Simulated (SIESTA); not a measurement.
## RbAu under changes of volume

One of the cells (35.098 Å³/atom); the others are scaled copies at fixed shape and fractional positions:

```
Au Rb
1.0
     4.12514    0.00000    0.00000
     0.00000    4.12514    0.00000
     0.00000    0.00000    4.12514
Au Rb
1 1
Direct
  0.00000 0.00000 0.00000
  0.50000 0.50000 0.50000
```

| Item | Value |
| --- | --- |
| Program | SIESTA 5.4.2 |
| Functional | PBE |
| Potentials or basis | PseudoDojo 0.4 standard (PBE files) |
| Basis | DZP (energy shift 0.003 Ry; two zetas on semicore shells; d shell added on Rb) |
| Grid cutoff | 800 Ry |
| Energy shift | 0.003 Ry |
| k mesh | 7 × 7 × 7 |
| Occupations | fermi-dirac, width 0.05 eV |
| Spin | no spin polarisation |

```tsv
volume (Å³/atom)	energy over the lowest point (meV/atom)	pressure (GPa)	gap on the mesh (eV)
32.345	1.52	0.5	0.93
33.034	0.00	0.1	0.94
33.722	?	?	?
35.098	4.80	-0.8	0.96
35.786	8.90	-1.1	0.97
36.475	13.89	-1.2	0.98
```

Problem. What does the run at 33.722 Å³/atom give?

Solution. Energy over the lowest point 0.26 meV/atom; pressure -0.3 GPa; gap on the mesh 0.94 eV.

Worked out: A Birch-Murnaghan fit of order 3 (a polynomial in V^(-2/3)) to the other rows has its minimum at 33.29 Å³/atom with B0 = V·E''(V) = 18.3 GPa and B' = 6.0. It gives 0.19 meV/atom at 33.722 Å³/atom, against the run's 0.26, and -dE/dV = -0.2 GPa, against -0.3. A straight line through the other rows of the gap, of slope 0.398 eV per unit of ln V, gives 0.95 eV, against the run's 0.94.

Energies are extrapolated to zero smearing.

Caveats: short orbitals over semicore shells can move pressures by several GPa; spin-orbit coupling is left out, which moves the levels of the heavy elements; an odd mesh through Γ misses points on the zone boundary, where band edges often lie; the basis of atomic orbitals isn't converged, which shifts pressures, moduli and gaps.

Time and hardware: 6 timed runs behind this (PBE single point; inputs of 2 atoms) took 41 to 48 s of wall time each (median 45 s), on one thread of Arm Neoverse V1. Launch command of the longest: `siesta RbAu.fdf > RbAu.out 2>&1`. The hosts were shared with other jobs, which can slow a run.
